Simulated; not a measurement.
**LaAgSO: no result**

System: LaAgSO, an experimental structure (space group P4/nmm); the cell holds 8 atoms. Source: COD entry 2105344, which need not be the ambient phase.

Level of theory: development build ahead of 0.2.0, DFT, PBE, PAW, plane waves, scalar-relativistic.

```yaml
crystal:
  lattice:
    - [4.05, 0.0, 0.0]
    - [0.0, 4.05, 0.0]
    - [0.0, 0.0, 9.039]
  atoms:
    - { symbol: Ag, position: [0.0, 0.0, 0.5] }
    - { symbol: Ag, position: [0.5, 0.5, 0.5] }
    - { symbol: O, position: [0.0, 0.0, 0.0] }
    - { symbol: O, position: [0.5, 0.5, 0.0] }
    - { symbol: S, position: [0.5, 0.0, 0.6929] }
    - { symbol: S, position: [0.0, 0.5, 0.3071] }
    - { symbol: La, position: [0.5, 0.0, 0.1356] }
    - { symbol: La, position: [0.0, 0.5, 0.8644] }
hamiltonian:
  xc: pbe
  pseudopotentials: { kind: paw }
basis:
  ecutwfc: 420
kpoints:
  mp_grid: { grid: [5, 5, 3] }
scf:
  occupations: { method: fermi_dirac, width: 0.03 }
  lower_state_search: "off"
  max_iter: 5
output:
  forces: true
  stress: true
```

The starting density is a sum of atomic densities corrected by a trained network, so it is already close to self-consistency.

Gaps of semilocal functionals run low against measured ones.

Time: 2.9 s on 2 threads of Arm Neoverse V1, with other jobs on the host, peak memory 0.45 GiB.

| iteration | Harris–Foulkes energy + 30632 (eV) | density residual (eV) |
| --- | --- | --- |
| 1 | 0.7176 | 2.92e-03 |
| 2 | 0.7130 | 1.16e-03 |
| 3 | 0.7124 | 2.73e-04 |
| 4 | 0.7121 | 6.61e-05 |
| 5 | 0.7122 | 9.31e-06 |

The run ends with: did not converge after 5 iterations: dr2 = 9.31e-6 (threshold 1.00e-7), under the density mixer `msr1`, which `scf.mixing.algorithm: auto` chose by the deck's other keys (type `scf.mixing.algorithm: msr1` to keep it) [...]

Problem. Diagnose the failure and say what to change.

Solution. The run is cut off after 5 iterations, too early to settle (residual 2.9e-03 eV at the start, 9.3e-06 eV at the end). The setting at fault is “iteration limit 5”: with the default settings (MSR1 mixing, preconditioner Resta) the same cell converges in 8 iterations, with a gap of 1.38 eV on the k-mesh. The iteration limit is simply too low. Changes that cure it: iteration limit raised to 200 (8 iterations).
